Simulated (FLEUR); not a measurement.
# GeSe: band structure with revPBE

Crystal: GeSe.

```
Se Ge
1.0
    10.79000    0.00000    0.00000
     0.00000    3.82000    0.00000
     0.00000    0.00000    4.38000
Se Ge
4 4
Direct
  0.14800 0.25000 0.50300
  0.64800 0.25000 0.99700
  0.35200 0.75000 0.00300
  0.85200 0.75000 0.49700
  0.87900 0.25000 0.10600
  0.37900 0.25000 0.39400
  0.62100 0.75000 0.60600
  0.12100 0.75000 0.89400
```

- Program: FLEUR MaX-R8.1 (later development tree)
- Task: band structure
- Functional: revPBE
- Potentials or basis: all-electron
- Basis: FLAPW
- Kmax: 4.41 1/bohr
- k mesh: 3 × 7 × 6
- Occupations: fermi-dirac, width 0.05 eV
- Spin: no spin polarisation
- Gmax: 13.7 1/bohr
- Muffin-tin radii: Se 2.22, Ge 2.22 bohr
- lmax: Se 9, Ge 9
- Local orbitals a species: Se 4, Ge 6
- Max iterations: 60
- Mixing factor: 0.05
- Mixer: Anderson
- Mixer history: 15
- Density convergence: 1e-05 me/bohr^3

| Quantity | Value |
| --- | --- |
| Band gap on the k mesh | 0.66 eV, indirect (least direct gap 0.75 eV) |
| Band gap along the path | 0.69 eV, indirect (least direct gap 0.75 eV) |
| Valence electrons inside the program's atomic spheres | Se 13.96; Ge 19.94 (radii Se 2.22, Ge 2.22 bohr) |

Levels at the corners of the path, in eV from the valence-band top:
```tsv
point	band 74	band 75	band 76	band 77	band 78	band 79
Γ	-1.07	-0.80	-0.06	0.69	2.70	2.80
X	-1.45	-1.19	-1.19	1.20	1.20	1.29
S	-2.25	-1.53	-1.53	3.01	3.01	3.32
Y	-0.96	-0.35	-0.35	1.40	1.40	2.14
Γ	-1.07	-0.80	-0.06	0.69	2.70	2.80
Z	-1.63	-0.37	-0.37	2.41	2.41	2.56
U	-1.58	-1.58	-1.58	1.54	1.54	1.54
R	-1.48	-1.48	-1.48	2.61	2.61	2.61
T	-0.62	-0.44	-0.44	1.44	1.44	2.11
Z	-1.63	-0.37	-0.37	2.41	2.41	2.56
Y	-0.96	-0.35	-0.35	1.40	1.40	2.14
T	-0.62	-0.44	-0.44	1.44	1.44	2.11
U	-1.58	-1.58	-1.58	1.54	1.54	1.54
X	-1.45	-1.19	-1.19	1.20	1.20	1.29
S	-2.25	-1.53	-1.53	3.01	3.01	3.32
R	-1.48	-1.48	-1.48	2.61	2.61	2.61
```

Core levels (eV from the Fermi level):
| atom | levels |
| --- | --- |
| 1 Se | 1s1/2 -12496.6, 2s1/2 -1601.4, 2p1/2 -1435.8, 2p3/2 -1394.1, 3s1/2 -208.4, 3p1/2 -151.8, 3p3/2 -145.9 |
| 2 Se | 1s1/2 -12496.6, 2s1/2 -1601.4, 2p1/2 -1435.8, 2p3/2 -1394.1, 3s1/2 -208.4, 3p1/2 -151.8, 3p3/2 -145.9 |
| 3 Se | 1s1/2 -12496.6, 2s1/2 -1601.4, 2p1/2 -1435.8, 2p3/2 -1394.1, 3s1/2 -208.4, 3p1/2 -151.8, 3p3/2 -145.9 |
| 4 Se | 1s1/2 -12496.6, 2s1/2 -1601.4, 2p1/2 -1435.8, 2p3/2 -1394.1, 3s1/2 -208.4, 3p1/2 -151.8, 3p3/2 -145.9 |
| 5 Ge | 1s1/2 -10954.7, 2s1/2 -1367.1, 2p1/2 -1215.3, 2p3/2 -1183.5 |
| 6 Ge | 1s1/2 -10954.7, 2s1/2 -1367.1, 2p1/2 -1215.3, 2p3/2 -1183.5 |

It took 21 min on 1 thread of Intel(R) Xeon(R) Platinum 8488C (Sapphire Rapids) (shared host), peak memory 0.28 GiB.
